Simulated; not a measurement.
# Pb (C2/m): further runs

The runs below take Pb through band structure, single point, equation of state, with PBEsol, LDA.

Program: an electronic-structure code. These are calculated values, not measurements. Logs are shortened: lines on timing, memory, paths and dates and some standing lists are left out, and cuts for length are marked.

## (1) The structure

Symmetry: C2/m, No. 12, monoclinic system. The conventional cell has a = 6.077 Å, b = 3.501 Å, c = 6.452 Å, α = 90.00°, β = 109.14°, γ = 90.00°. Around Pb (site symmetry m) lie 10 Pb at 3.34 to 3.51 Å.

This isn't the form of Pb at room conditions, which is fcc.

## (2) Band structure, PBEsol

Input file input.yaml:

```yaml
crystal:
  lattice:
    - [3.0386068135, -1.75031996, 0.0]
    - [3.0386068135, 1.75031996, 0.0]
    - [-2.1154626375, 0.0, 6.0952248674]
  atoms:
    - { symbol: Pb, position: [0.90850841, 0.90850841, 0.7262922] }
    - { symbol: Pb, position: [0.09149159, 0.09149159, 0.2737078] }
kpoints:
  mp_grid: { grid: [9, 9, 5] }
  band_path:
    path:
      - [0.0, 0.0, 0.0]
      - [-0.5, -0.5, 0.0]
      - [-0.526282425, -0.526282425, 0.1702002292]
      - [-0.5, -0.5, 0.5]
      - [-0.6857609943, -0.3142390057, 0.5]
    npoints: 6
scf:
  occupations: { method: fermi_dirac, width: 0.05 }
hamiltonian:
  xc: pbesol
  pseudopotentials: { kind: all_electron, lapw: { basis_error: 0.001 } }
output:
  forces: true
  stress: true
  eigenvalues: true
```

Potentials or basis: all-electron LAPW, scalar-relativistic.

Launch:

```
> dft run input.yaml --threads 1 --pin off --max-ram 3072MiB --backend cpu --events-out ev --progress --plain --runs-dir out
```

Log:

```text
Warning: RAYON_NUM_THREADS=1 ignored (pool sized by the plan → 1); use --threads N
LAPW: plane waves up to 6.767 Å⁻¹, error target 1.0e-3 eV per atom; small_component_spin mean_spin; Pb in spheres of 1.668 Å, 36 of its electrons in bands, Dirac shells [] (how accurate: hamiltonian.pseudopotentials.lapw.basis_error, Limitations)
Engine: dft, x86_64-unknown-linux-gnu
Pseudopotentials: kind: all_electron
Pseudopotential: Pb, LAPW, valence charge 36, lapw/all_electron/scalar/gaussian/Pb, Koelling and Harmon's equation, gaussian nucleus
Functional definition: PBEsol
  exchange = pbesol_x
  correlation = pbesol_c
Crystal: 2 atoms, lattice volume = 64.835 Å³
Basis set: ecut = 174.4420432732786 eV, 337 PW (Γ), exchange–correlation at level 2
Bands: 44, of which v1, the nominal top of the filled ones, is band 36 counted from 1 (35 counted from 0)
Symmetry: 4 space group operations
Space group: C2/m (ITA 12), of the structure as read, at distance tolerance 4.0e-5 Å
k-points: 115 of 405
Non-local potential: Pb, projectors of the file, none
Initial density: superposition of atomic densities (chi_scale 0.1, normalization cell)
Initial wavefunctions: plane waves of lowest kinetic energy (no species holds an atomic orbital)
Functional: x = pbesol(κ = 0.804, μ = 0.12345679012345678), c = pbesol(β = 0.046)
iter 1 solved again at ethr=5.50e-5 eV; its pass at ethr=1.00e-1 eV (dr2=3.96e-2 eV) is discarded
SCF iter   1: F=—  HF=-1135830.220418 eV  |F-HF|=—  |Δ(HF+E_count)|=         —  Δρ=5.05e-3  dr2=3.97e-2  ethr=5.50e-5  ⟨swp⟩=3.1  Hψ=31837  notcnv=0
preconditioner: auto → LDOS  [metal: Δε(μ)=0.011 eV  Ē_g=19.417 eV  σ=0.050 eV  W_gap=0.06  n_scr=28 (ndim 8)  ℏωp=24.4 eV  f_vac=0.109  D(μ)=0.94/eV (n_scr^D=2)  β→1.0]
SCF iter   2: F=—  HF=-1135830.210369 eV  |F-HF|=—  |Δ(HF+E_count)|=   1.00e-2  Δρ=2.98e-3  dr2=2.17e-2  ethr=5.50e-5  ⟨swp⟩=3.0  Hψ=16021  notcnv=0
SCF iter   3: F=—  HF=-1135830.188555 eV  |F-HF|=—  |Δ(HF+E_count)|=   2.18e-2  Δρ=1.12e-3  dr2=3.31e-3  ethr=3.01e-5  ⟨swp⟩=2.5  Hψ=15560  notcnv=0
iter 4 solved again at ethr=1.09e-7 eV; its pass at ethr=4.60e-6 eV (dr2=7.86e-5 eV) is discarded
SCF iter   4: F=—  HF=-1135830.186901 eV  |F-HF|=—  |Δ(HF+E_count)|=   1.65e-3  Δρ=3.52e-4  dr2=7.84e-5  ethr=1.09e-7  ⟨swp⟩=2.0  Hψ=25114  notcnv=0
SCF iter   5: F=—  HF=-1135830.186844 eV  |F-HF|=—  |Δ(HF+E_count)|=   5.72e-5  Δρ=1.01e-4  dr2=9.96e-6  ethr=1.09e-7  ⟨swp⟩=2.0  Hψ=14856  notcnv=0
SCF iter   6: F=—  HF=-1135830.186841 eV  |F-HF|=—  |Δ(HF+E_count)|=   2.42e-6  Δρ=3.74e-5  dr2=7.11e-7  ethr=1.38e-8  ⟨swp⟩=2.0  Hψ=14856  notcnv=0
SCF iter   7: F=-1135830.186842 eV  HF=-1135830.186842 eV  |F-HF|=3.75e-8  |Δ(HF+E_count)|=   5.54e-7  Δρ=8.99e-6  dr2=3.39e-8  ethr=9.88e-10  ⟨swp⟩=2.2  Hψ=14897  notcnv=0
SCF 1 converged in 7 iterations: F = -1135830.186842 eV  dr2 = 3.39e-8
NSCF: frozen V_eff on 25 k-points
SCF converged after 7 iterations
Free energy (F): -1135830.186842 eV
Harris-Foulkes:  -1135830.186842 eV  (|F-HF|=3.75e-8)
Internal energy: -1135830.178811 eV  (E = F + TS)
E sigma→0 (E₀):  -1135830.182827 eV
Entropy (-TS):   -0.008030 eV (-4.015 meV/atom)
Fermi energy:    14.140806 eV
--- Per-component energies (eV) ---
  E_band       = -4493.988217
  E_kinetic    = 1309461.368492
  E_xc         = -20854.773039
  E_electrostatic = -2424436.774264  (all electrons and nuclei)
  E_smearing   = -0.008030  (= −TS)
  E_closure    = 0.000000  (closes the sum)
  E_atoms      = -1135822.357311  (free atoms, spherical and without spin; not in F)
  Σ components = -1135830.186842   (vs F -1135830.186842, Δ=0.00e0)
  Basis errors (estimates in eV, not in F): energy 2.6e-4 per atom: plane waves 2.6e-4 (1.4e-4 summed), levels above the bands 1.9e-89, relativity 1.6e-8, radial functions 4.1e-6, core shells 5.4e-9; eigenvalues (radial functions only) 4.8e-6; not estimated: angular momenta, meshes, grids; target (lapw.basis_error) 1.0e-3; muffin-tin radii Pb 1.668 Å
--- Forces (eV/Å), atoms counted from 1 ---
  atom   1  Pb     0.02680854     0.00000000    -0.13407790
  atom   2  Pb    -0.02680854     0.00000000     0.13407790
  max |Σ_I F_I| component: 0.00e0 eV/Å
--- Stress (GPa, compression-positive) ---
       -1.740166       0.000000       0.000285
        0.000000      -1.734412       0.000000
        0.000285       0.000000      -1.830495
  P = ⅓ Tr σ = -1.7684 GPa (-17.684 kbar)
--- Band table (eV; the first three rows and the last of 115) ---
  k-point 0: bands = ["-125.4178", "-125.4177", "-114.4726", "-114.4726", "-114.4726", "-114.4726", "-114.4725", "-114.4725", "-114.4725", "-114.4725", "-114.4724", "-114.4724", "-114.4723", "-114.4723", "-114.4722", "-114.4722", "-67.2035", "-67.1994", "-67.1966", "-67.1966", "-67.1963", "-67.1962", "-2.8916", "-2.7724", "-2.7721", "-2.7696", "-2.7683", "-2.7537", "-2.6361", "-2.6273", "-2.5922", "-2.5837", "2.7012", "5.7883", "10.1711", "20.3863", "20.5893", "20.6423", "20.6931", "20.8076", "23.3969", "23.4183", "24.1597", "24.7347"]
  k-point 1: bands = ["-125.4177", "-125.4177", "-114.4726", "-114.4726", "-114.4726", "-114.4726", "-114.4725", "-114.4725", "-114.4725", "-114.4725", "-114.4724", "-114.4724", "-114.4723", "-114.4723", "-114.4722", "-114.4722", "-67.2031", "-67.1998", "-67.1967", "-67.1966", "-67.1962", "-67.1962", "-2.9012", "-2.7791", "-2.7758", "-2.7676", "-2.7645", "-2.7399", "-2.6592", "-2.6518", "-2.5646", "-2.5576", "2.8450", "5.2744", "11.0678", "18.4822", "20.1250", "20.1476", "21.2594", "21.3571", "23.3104", "23.8159", "24.1745", "25.8101"]
  k-point 2: bands = ["-125.4177", "-125.4177", "-114.4726", "-114.4726", "-114.4726", "-114.4726", "-114.4725", "-114.4725", "-114.4725", "-114.4725", "-114.4724", "-114.4724", "-114.4723", "-114.4723", "-114.4722", "-114.4722", "-67.2021", "-67.2007", "-67.1967", "-67.1967", "-67.1962", "-67.1961", "-2.9138", "-2.7796", "-2.7765", "-2.7726", "-2.7694", "-2.7199", "-2.6786", "-2.6701", "-2.5395", "-2.5316", "3.2089", "4.4611", "13.0560", "15.7416", "19.8117", "19.8538", "21.6755", "21.8148", "23.2993", "23.6094", "24.5073", "25.7421"]
  k-point 114: bands = ["-125.4177", "-125.4177", "-114.4726", "-114.4726", "-114.4726", "-114.4726", "-114.4725", "-114.4725", "-114.4725", "-114.4725", "-114.4724", "-114.4724", "-114.4723", "-114.4723", "-114.4722", "-114.4722", "-67.2026", "-67.2001", "-67.1987", "-67.1984", "-67.1975", "-67.1970", "-2.8818", "-2.8449", "-2.8039", "-2.7780", "-2.7238", "-2.6242", "-2.5971", "-2.5429", "-2.5210", "-2.4777", "6.0051", "7.6075", "10.7459", "12.0958", "14.3666", "15.7701", "16.9930", "17.8519", "21.3372", "22.8084", "23.1454", "25.3399"]
```

Run time: 28 s. Hardware: 1 thread of AMD EPYC 7R43 (Zen 3), shared host; peak memory 0.53 GiB.

What came out:

* Free energy: -1135830.1868 eV
* Pressure: -1.8 GPa
* Largest force: 0.137 eV/Å
* Band gap along the path: none (metal or under the smearing width)

Forces in eV/Å, atoms in the order of the input:
```
Pb   0.027  0.000 -0.134
Pb  -0.027  0.000  0.134
```

Levels at the corners of the path, in eV from the Fermi level:
```csv
point,band 34,band 35,band 36,band 37,band 38,band 39
Γ,-8.35,-3.97,6.25,6.45,6.50,6.55
Y,-7.57,-3.17,-2.78,1.97,2.41,2.84
F,-7.33,-3.51,-2.16,1.21,2.53,3.61
L,-6.53,-3.51,-2.33,0.15,3.11,3.36
I,-6.75,-2.15,-2.06,-0.96,0.07,1.91
```

Caveat: spin-orbit coupling is left out, which moves the levels of the heavy elements.

## (3) Single point, LDA, 30.47 Å³/atom (volume scaled by 0.94)

Input file input.yaml:

```yaml
crystal:
  lattice:
    - [2.9765770244, -1.7145891186, 0.0]
    - [2.9765770244, 1.7145891186, 0.0]
    - [-2.0722778132, 0.0, 5.9707976096]
  atoms:
    - { symbol: Pb, position: [0.90850841, 0.90850841, 0.7262922] }
    - { symbol: Pb, position: [0.09149159, 0.09149159, 0.2737078] }
kpoints:
  mp_grid: { grid: [9, 9, 5] }
scf:
  occupations: { method: fermi_dirac, width: 0.05 }
hamiltonian:
  xc: lda
  pseudopotentials: { kind: all_electron, lapw: { basis_error: 0.001 } }
output:
  forces: true
  stress: true
  eigenvalues: true
```

Potentials or basis: all-electron LAPW, scalar-relativistic.

Launch:

```
> dft run input.yaml --threads 1 --pin off --max-ram 3072MiB --backend cpu --events-out ev --progress --plain --runs-dir out
```

Wall time 24 s (1 thread of Intel Xeon Platinum 8488C (Sapphire Rapids), shared host); peak memory 0.5 GiB.

Results (log left out):

| Property | Result |
| --- | --- |
| Free energy | -1135525.4076 eV |
| Pressure | -0.7 GPa |
| Largest force | 0.068 eV/Å |
| Band gap on the k mesh | none (metal or under the smearing width) |

## (4) Single point, LDA, 31.12 Å³/atom (volume scaled by 0.96)

input.yaml, as its differences from that of step 3:

```diff
@@ -2,5 +2,5 @@
   lattice:
-    - [2.9765770244, -1.7145891186, 0.0]
-    - [2.9765770244, 1.7145891186, 0.0]
-    - [-2.0722778132, 0.0, 5.9707976096]
+    - [2.997539525, -1.7266640877, 0.0]
+    - [2.997539525, 1.7266640877, 0.0]
+    - [-2.0868717998, 0.0, 6.0128468655]
   atoms:
```

Launch:

```
> dft run input.yaml --threads 1 --pin off --max-ram 3072MiB --backend cpu --events-out ev --progress --plain --runs-dir out
```

Run time: 24 s. Hardware: 1 thread of Intel Xeon Platinum 8488C (Sapphire Rapids), shared host; peak memory 0.5 GiB.

It converged, with:

```yaml
Free_energy: -1135525.3982 eV
Pressure: -1.6 GPa
Largest_force: 0.107 eV/Å
Band_gap_on_the_k_mesh: none (metal or under the smearing width)
```

## (5) Single point, LDA, 31.77 Å³/atom (volume scaled by 0.98)

input.yaml, as its differences from that of step 4:

```diff
@@ -2,5 +2,5 @@
   lattice:
-    - [2.997539525, -1.7266640877, 0.0]
-    - [2.997539525, 1.7266640877, 0.0]
-    - [-2.0868717998, 0.0, 6.0128468655]
+    - [3.0182128647, -1.7385724922, 0.0]
+    - [3.0182128647, 1.7385724922, 0.0]
+    - [-2.1012644739, 0.0, 6.0543160853]
   atoms:
```

Launch:

```
> dft run input.yaml --threads 1 --pin off --max-ram 3072MiB --backend cpu --events-out ev --progress --plain --runs-dir out
```

It took 24 s on 1 thread of Intel Xeon Platinum 8488C (Sapphire Rapids), shared host; peak memory 0.5 GiB.

The run converged. Its results:

```yaml
Free_energy: -1135525.3816 eV
Pressure: -2.4 GPa
Largest_force: 0.143 eV/Å
Band_gap_on_the_k_mesh: none (metal or under the smearing width)
```

## (6) Single point, LDA, 32.42 Å³/atom

input.yaml, as its differences from that of step 5:

```diff
@@ -2,5 +2,5 @@
   lattice:
-    - [3.0182128647, -1.7385724922, 0.0]
-    - [3.0182128647, 1.7385724922, 0.0]
-    - [-2.1012644739, 0.0, 6.0543160853]
+    - [3.0386068135, -1.75031996, 0.0]
+    - [3.0386068135, 1.75031996, 0.0]
+    - [-2.1154626375, 0.0, 6.0952248674]
   atoms:
```

Potentials or basis: all-electron LAPW, scalar-relativistic.

Launch:

```
> dft run input.yaml --threads 1 --pin off --max-ram 3072MiB --backend cpu --events-out ev --progress --plain --runs-dir out
```

It took 24 s on 1 thread of Intel Xeon Platinum 8488C (Sapphire Rapids), shared host; peak memory 0.5 GiB.

Results (log left out):

```yaml
Free_energy: -1135525.3588 eV
Pressure: -3.2 GPa
Largest_force: 0.177 eV/Å
Band_gap_on_the_k_mesh: none (metal or under the smearing width)
```

## (7) Single point, LDA, 33.07 Å³/atom (volume scaled by 1.02)

input.yaml, as its differences from that of step 6:

```diff
@@ -2,5 +2,5 @@
   lattice:
-    - [3.0386068135, -1.75031996, 0.0]
-    - [3.0386068135, 1.75031996, 0.0]
-    - [-2.1154626375, 0.0, 6.0952248674]
+    - [3.0587306239, -1.7619118207, 0.0]
+    - [3.0587306239, 1.7619118207, 0.0]
+    - [-2.1294727321, 0.0, 6.1355917714]
   atoms:
```

Launch:

```
> dft run input.yaml --threads 1 --pin off --max-ram 3072MiB --backend cpu --events-out ev --progress --plain --runs-dir out
```

Run time: 24 s. Hardware: 1 thread of Intel Xeon Platinum 8488C (Sapphire Rapids), shared host; peak memory 0.5 GiB.

Results (log left out):

- Free energy: -1135525.3304 eV
- Pressure: -3.8 GPa
- Largest force: 0.208 eV/Å
- Band gap on the k mesh: none (metal or under the smearing width)

## (8) Single point, LDA, 33.71 Å³/atom (volume scaled by 1.04)

input.yaml, as its differences from that of step 7:

```diff
@@ -2,5 +2,5 @@
   lattice:
-    - [3.0587306239, -1.7619118207, 0.0]
-    - [3.0587306239, 1.7619118207, 0.0]
-    - [-2.1294727321, 0.0, 6.1355917714]
+    - [3.0785930676, -1.7733531272, 0.0]
+    - [3.0785930676, 1.7733531272, 0.0]
+    - [-2.1433008646, 0.0, 6.1754343928]
   atoms:
```

Launch:

```
> dft run input.yaml --threads 1 --pin off --max-ram 3072MiB --backend cpu --events-out ev --progress --plain --runs-dir out
```

It took 24 s on 1 thread of Intel Xeon Platinum 8488C (Sapphire Rapids), shared host; peak memory 0.5 GiB.

Results (log left out):

- Free energy: -1135525.2971 eV
- Pressure: -4.4 GPa
- Largest force: 0.237 eV/Å
- Band gap on the k mesh: none (metal or under the smearing width)

## (9) Single point, LDA, 34.36 Å³/atom (volume scaled by 1.06)

input.yaml, as its differences from that of step 8:

```diff
@@ -2,5 +2,5 @@
   lattice:
-    - [3.0785930676, -1.7733531272, 0.0]
-    - [3.0785930676, 1.7733531272, 0.0]
-    - [-2.1433008646, 0.0, 6.1754343928]
+    - [3.0982024693, -1.7846486746, 0.0]
+    - [3.0982024693, 1.7846486746, 0.0]
+    - [-2.1569528306, 0.0, 6.2147694303]
   atoms:
```

Potentials or basis: all-electron LAPW, scalar-relativistic.

Launch:

```
> dft run input.yaml --threads 1 --pin off --max-ram 3072MiB --backend cpu --events-out ev --progress --plain --runs-dir out
```

Run time: 23 s. Hardware: 1 thread of Intel Xeon Platinum 8488C (Sapphire Rapids), shared host; peak memory 0.5 GiB.

Results (log left out):

```
Free energy            : -1135525.2596 eV
Pressure               : -4.9 GPa
Largest force          : 0.263 eV/Å
Band gap on the k mesh : none (metal or under the smearing width)
```

## (10) Equation of state, LDA

This step only gathers the single runs of the series.

Results:

- Equilibrium volume: 30.05 Å³/atom (rough: see the caveat)
- Bulk modulus at fixed shape and positions: 50 GPa (rough)

Energy against volume, from the lowest point:
```tsv
volume (Å³/atom)	energy (meV/atom)
30.473	0.00
31.121	4.72
31.769	12.99
32.418	24.41
33.066	38.60
33.714	55.23
34.363	73.99
```

Caveat: the minimum lies near or beyond the end of the volumes run; the cell was scaled at fixed shape and fractional positions, which overstates the stiffness of a crystal with free parameters, most of all of layers and chains.
